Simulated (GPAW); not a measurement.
# SnSeS (P3m1) in GPAW: single point with PBE

Aim: the single point of SnSeS with PBE.

Everything below comes from runs of GPAW 26.7.0. Logs are shortened: lines on timing, memory, paths and dates and some standing lists are left out, and cuts for length are marked. The log counts tension as positive stress, the text compression.

### Step 1. The crystal as given

Symmetry: P3m1, No. 156, trigonal system. Conventional cell: a = 3.760 Å, b = 3.760 Å, c = 6.364 Å, α = 90.00°, β = 90.00°, γ = 120.00°. Sn (site symmetry 3m) has 3 S at 2.61 Å and 3 Se at 2.69 Å as nearest neighbours. Around Se (site symmetry 3m) lie 3 Sn at 2.69 Å. S (site symmetry 3m) is surrounded by 3 Sn at 2.61 Å.

The cell comes from a database or a generator and needn't be the stable form of this composition.

### Step 2. Single point, PBE

run.py reads:

```python
from ase import Atoms
from ase.dft.bandgap import bandgap
from ase.io import write
from ase.units import GPa
from gpaw import GPAW, PW

atoms = Atoms(['Sn', 'Se', 'S'],
              cell=[[3.76020271, 0.0, 0.0],
                    [-1.880101355, 3.2564310702, 0.0],
                    [0.0, 0.0, 6.36402501]],
              scaled_positions=[[0.3333333333, 0.6666666667, 0.00764606],
                                [0.0, 0.0, 0.7577104],
                                [0.6666666667, 0.3333333333, 0.23464454]],
              pbc=True)

calc = GPAW(mode=PW(400),
            xc='PBE',
            kpts={'size': (7, 7, 4), 'gamma': True},
            occupations={'name': 'fermi-dirac', 'width': 0.05},
            nbands=24,
            maxiter=120,
            txt='gpaw.txt')
atoms.calc = calc
energy = atoms.get_potential_energy()
forces = atoms.get_forces()
stress = atoms.get_stress()
calc.write('gs.gpw')
write('result.traj', atoms)
print(f'Energy: {energy:.6f} eV')
print('Forces (eV/A):')
print(forces.round(4))
print('Stress (GPa):', (stress / GPa).round(3))
print('Fermi level:', round(calc.get_fermi_level(), 4), 'eV')
print(f'Gap: {bandgap(calc)[0]:.4f} eV, direct: {bandgap(calc, direct=True)[0]:.4f} eV')
```

Potentials or basis: GPAW PAW data sets (gpaw-data 1.2.1), pw.

Command:

```bash
> OMP_NUM_THREADS=1 python run.py
```

gpaw.txt:

```text
__  _  _
 | _ |_)|_||  |
 |__||  | ||/\| - 26.7.0

Input parameters:
  mode=PW(ecut=400.0),
  kpts=MonkhorstPack(size=(7, 7, 4), gamma=True),
  maxiter=120,
  nbands=24,
  occupations=Occupations(name='fermi-dirac', width=0.05),
  xc=XC(name='PBE')

Diagonalizing LCAO Hamiltonian
Converting LCAO to pw mode

       Se

            S
        Sn

Atoms  # Å, Bohr magnetons
|   | symbol |         x |        y |        z |    initial magnetic moments |
|---|--------|-----------|----------|----------|-----------------------------|
| 0 |     Sn | -0.000000 | 2.170954 | 0.048660 | ( 0.0000,  0.0000,  0.0000) |
| 1 |     Se |  0.000000 | 0.000000 | 4.822088 | ( 0.0000,  0.0000,  0.0000) |
| 2 |      S |  1.880101 | 1.085477 | 1.493284 | ( 0.0000,  0.0000,  0.0000) |

Unit cell  # Å
| periodic |         x |        y |        z |  lengths |     angles |
|----------|-----------|----------|----------|----------|------------|
|      yes |  3.760203 | 0.000000 | 0.000000 | 3.760203 |  90.000000 |
|      yes | -1.880101 | 3.256431 | 0.000000 | 3.760203 |  90.000000 |
|      yes |  0.000000 | 0.000000 | 6.364025 | 6.364025 | 120.000000 |

Number of symmetries: 6
Symmetry operations  # r_c * U_cc + t_c -> r_c
|   | kind |            matrix            |
|---|------|------------------------------|
| 0 |  σ   |  1, 1, 0,  0,-1, 0,  0, 0, 1 |
| 1 |  E   |  1, 0, 0,  0, 1, 0,  0, 0, 1 |
| 2 |  C3  |  0, 1, 0, -1,-1, 0,  0, 0, 1 |
| 3 |  σ   |  0,-1, 0, -1, 0, 0,  0, 0, 1 |
| 4 |  σ   | -1, 0, 0,  1, 1, 0,  0, 0, 1 |
| 5 |  C3  | -1,-1, 0,  1, 0, 0,  0, 0, 1 |

BZ-sampling:
  Number of BZ points: 196
  Number of IBZ points: 28

  Monkhorst-Pack size: [7, 7, 4]
  Monkhorst-Pack shift: [0.0, 0.0, 0.125]

K-points  # in reciprocal-cell coordinates
|     |                                coordinates |     weight |
|-----|--------------------------------------------|------------|
|   0 | (  0.00000000,   0.00000000,   0.00000000) | 0.00510204 |
|   1 | (  0.00000000,   0.00000000,   0.25000000) | 0.01020408 |
|   2 | (  0.00000000,   0.00000000,   0.50000000) | 0.00510204 |
|   3 | (  0.14285714,   0.00000000,  -0.25000000) | 0.03061224 |
|   4 | (  0.14285714,   0.00000000,   0.00000000) | 0.03061224 |
|   5 | (  0.14285714,   0.00000000,   0.25000000) | 0.03061224 |
|   6 | (  0.14285714,   0.00000000,   0.50000000) | 0.03061224 |
|   7 | (  0.28571429,  -0.14285714,   0.00000000) | 0.03061224 |
|   8 | (  0.28571429,  -0.14285714,   0.25000000) | 0.06122449 |
|   9 | (  0.28571429,  -0.14285714,   0.50000000) | 0.03061224 |
| ... |                                            |            |
|  27 | (  0.42857143,   0.42857143,   0.50000000) | 0.03061224 |

Plane wave coefficients: 1427
Cutoff: 400.0 eV

Spin-components: 1 (collinear spins)
Bands:           24
Projectors:      16
Spin-degeneracy: 2
Datatype:        complex128

Parallelization:
  kpt:    1
  domain: 1
  band:   1

Density:
  Valence electrons: 26.0
  Components: 1
  Grid points: [18 18 30]
  Charge: 0.0  # |e|

Potential:
  Grid points: [18 18 30]

species:
  Sn:
    name:    Tin
    Z:       50.0
    valence: 14
    core:    36
    charge:  0.0  # [|e|]
    compensation charges:
      type: gauss
      rc: 0.38  # [Å]
      lmax: 2
    cutoffs:
      filter: 2.23  # [Å]
      core: 2.35  # [Å]
    projectors
    | kind |    occ | energy [eV] | rcut [Å] |
    |------|--------|-------------|----------|
    |   5s |  2.000 |     -10.538 |    1.201 |
    |   5p |  2.000 |      -3.696 |    1.270 |
    |   4d | 10.000 |     -25.845 |    1.185 |
    |    s |        |      16.674 |    1.201 |
    |    p |        |      23.515 |    1.270 |
    |    d |        |       1.367 |    1.185 |

    Using partial waves for Sn as LCAO basis

  Se:
    name:    Selenium
    Z:       34.0
    valence: 6
    core:    28
    charge:  0.0  # [|e|]
    compensation charges:
      type: gauss
      rc: 0.27  # [Å]
      lmax: 2
    cutoffs:
      filter: 1.77  # [Å]
      core: 2.67  # [Å]
    projectors
    | kind |    occ | energy [eV] | rcut [Å] |
    |------|--------|-------------|----------|
    |   4s |  2.000 |     -17.277 |    0.847 |
    |   4p |  4.000 |      -6.512 |    1.005 |
    |    s |        |       9.935 |    0.847 |
    |    p |        |      20.699 |    1.005 |
    |    d |        |       0.000 |    0.847 |

    Using partial waves for Se as LCAO basis

  S:
    name:    Sulfur
    Z:       16.0
    valence: 6
    core:    10
    charge:  0.0  # [|e|]
    compensation charges:
      type: gauss
      rc: 0.24  # [Å]
      lmax: 2
    cutoffs:
      filter: 1.77  # [Å]
      core: 1.66  # [Å]
    projectors
    | kind |    occ | energy [eV] | rcut [Å] |
    |------|--------|-------------|----------|
    |   3s |  2.000 |     -17.254 |    0.974 |
    |   3p |  4.000 |      -7.008 |    0.979 |
    |    s |        |       9.957 |    0.974 |
    |    p |        |      20.203 |    0.979 |
    |    d |        |       0.000 |    0.900 |

    Using partial waves for S as LCAO basis

Reference energy: -244971.845335  # eV

eigensolver:
  PPCG
  Converge bands: occupied
  niter=2

density mixing:
  MSR1-Mixer
  Pratt-step length: 0.05
  Maximum mixing coefficient: 0.75
  Old densities: 10
  SVD Regularization: 0.005
  Good broyden scale: 1.0
  Trust region scale: 1.0
  Backstep threshold: 4.0
  History deletion threshold: 6.0
  Fourier metric: weight=20.0, sigma=0.015

occupation numbers:
  Fermi-Dirac:
    width: 0.0500  # eV

poisson solver:
  ecut: 3200.0  # eV

xc functional:
  name: PBE with 2 nearest neighbor stencil

convergence criteria:
- Maximum [total energy] change in last 3 cyles: 0.0005 eV / valence electron
- Maximum integral of absolute [dens]ity change: 0.0001 electrons / valence electron
- Maximum integral of absolute [eigenst]ate change: 4e-08 eV^2 / valence electron
maximum number of iterations: 120

SCF iterations
|iter     | |      energy | eigst |  dens |
|---------|-|-------------|-------|-------|
|iter:   1| |  -12.902594 | -0.03 |       |
|iter:   2| |  -12.823367 | -2.03 | -1.17 |
|iter:   3| |  -12.557094 | -1.85 | -1.22 |
|iter:   4| |  -12.544905 | -2.71 | -1.69 |
|iter:   5| |  -12.545088c| -4.04 | -2.13 |
|iter:   6| |  -12.544672c| -4.30 | -2.44 |
|iter:   7| |  -12.544599c| -5.35 | -3.07 |
|iter:   8| |  -12.544604c| -6.44 | -3.45 |
|iter:   9| |  -12.544605c| -7.39 | -4.02c|
|iter:  10| |  -12.544605c| -7.50c| -4.61c|

Converged in 10 steps
Energy contributions relative to reference atoms: (reference = -244971.845335)

Energy contributions:
  Kinetic:          24.058213
  Coulomb:         -22.150821
  Zero:             -0.002079
  External:          0.000000
  Xc:              -14.449916
  Entropy:          -0.000004
  Spinorbit:         0.000000
  ----------------------------
  Free energy:     -12.544607
  Extrapolated:    -12.544605

dipole moment: (-8.320193, -11.181211, -20.109751)  # |e|*Ang

Fermi level: 4.698
Eigenvalues  # (at kpt = [0.000, 0.000, 0.000])
| band index |      eig [eV] | occ [0-2] |
|------------|---------------|-----------|
|          0 |       -16.939 |     2.000 |
|        ... |               |           |
|          5 |        -9.512 |     2.000 |
|          6 |        -7.813 |     2.000 |
|          7 |        -1.502 |     2.000 |
|          8 |         3.217 |     2.000 |
|          9 |         3.217 |     2.000 |
|         10 |         3.839 |     2.000 |
|         11 |         4.111 |     2.000 |
|         12 |         4.111 |     2.000 |
|         13 |         5.517 |     0.000 |
|         14 |         7.465 |     0.000 |
|         15 |         9.058 |     0.000 |
|         16 |         9.058 |     0.000 |
|         17 |        12.219 |     0.000 |
|         18 |        13.254 |     0.000 |
|         19 |        13.254 |     0.000 |
|         20 |        13.769 |     0.000 |
|        ... |               |           |
|         23 |        15.255 |     0.000 |

Gap: 1.057 eV
Transition (v -> c):
  (s=0, k=2, n=12, [0.00, 0.00, 0.50]) -> (s=0, k=18, n=13, [0.43, 0.00, -0.25])
Direct/indirect transitions are different
Direct gap: 1.406 eV
Transition at: (s=0, k=0, n=12, [0.00, 0.00, 0.00])

Forces  # eV/Ang
|        x |        y |        z |
|----------|----------|----------|
|  0.00000 |  0.00000 |  0.02278 |  # Sn   0
| -0.00000 |  0.00000 | -0.23174 |  # Se   1
|  0.00000 | -0.00000 |  0.21080 |  # S    2

Stress tensor  # eV/Ang^3
|         x |         y |         z |
|-----------|-----------|-----------|
| -0.000984 |  0.000000 |  0.000000 |
|  0.000000 | -0.000984 | -0.000000 |
|  0.000000 | -0.000000 | -0.002816 |

# Writing to gs.gpw (mode='')
```

Wall time 21 s (1 thread of Arm Neoverse V1, shared host); peak memory 0.18 GiB.

The run converged, but some of its settings lie outside the range that counts as converged, so its numbers aren't taken as properties of the crystal.

What came out:

| Item | Value |
| --- | --- |
| Free energy | -12.5446 eV |
| Pressure | 0.3 GPa |
| Largest force | 0.232 eV/Å |
| Band gap on the k mesh | 1.06 eV, indirect (least direct gap 1.41 eV) |

Caveat: the cutoff is short for stress and forces, so pressures can be off by a GPa or more; spin-orbit coupling is left out, which moves the levels of the heavy elements; an odd mesh through Γ misses points on the zone boundary, where band edges often lie; this functional lacks dispersion, which binds the layers, so the pressure and a relaxed spacing across them are unreliable.
